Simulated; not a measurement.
CrN:

```
Cr N
1.0
     2.67179    0.00000    0.00000
    -1.33589    2.31383    0.00000
     0.00000    0.00000    2.57894
Cr N
1 1
Direct
  0.66667 0.33333 0.50000
  0.33333 0.66667 0.00000
```

The cell comes from a database or a generator and needn't be the stable form of this composition.

Base run:

| Item | Value |
| --- | --- |
| Program | unnamed code |
| Functional | PBEsol |
| Potentials or basis | built-in PAW |
| Cutoff | 420 eV (not typed: the program's choice for these potentials) |
| k mesh | 10 × 10 × 9 |
| Occupations | fermi-dirac, width 0.05 eV |
| Spin | collinear spin, ferromagnetic start |
| Starting moments | [0.8, 0.0] μB |
| Fixed moment | 0.8 μB |

Its results: pressure -3.5 GPa; site moments Cr +0.74; N -0.05 μB.

Task: The run is repeated on the same cell with these changes: fixed moment from 0.8 μB to 3.8 μB; moments at the start from [0.8, 0.0] to [3.8, 0.0]. What comes out?

Result: Pressure 80.4 GPa; site moments Cr +2.67; N +0.36 μB.

Caveats: the total moment is fixed, so each spin has its own Fermi level; a cell with one magnetic atom can't hold antiferromagnetic order, which such compounds often take; the PAW data sets come from PBE, with cores solved anew for the run's functional, which leaves a small shift of forces and pressure; the thresholds are loose for stress; the pressure on the cell as given is tens of GPa (some runs).

Run times: two timed runs behind this (PBEsol single point; inputs of 2 atoms) needed 1.8 s of wall time each, on 2 threads of Intel Xeon Platinum 8375C (Ice Lake). Launch command: `dft run input.yaml --threads 2 --pin off --max-ram 5632MiB --backend cpu --events-out ev --progress --plain --runs-dir out`. The hosts were shared, and the program was a development build.
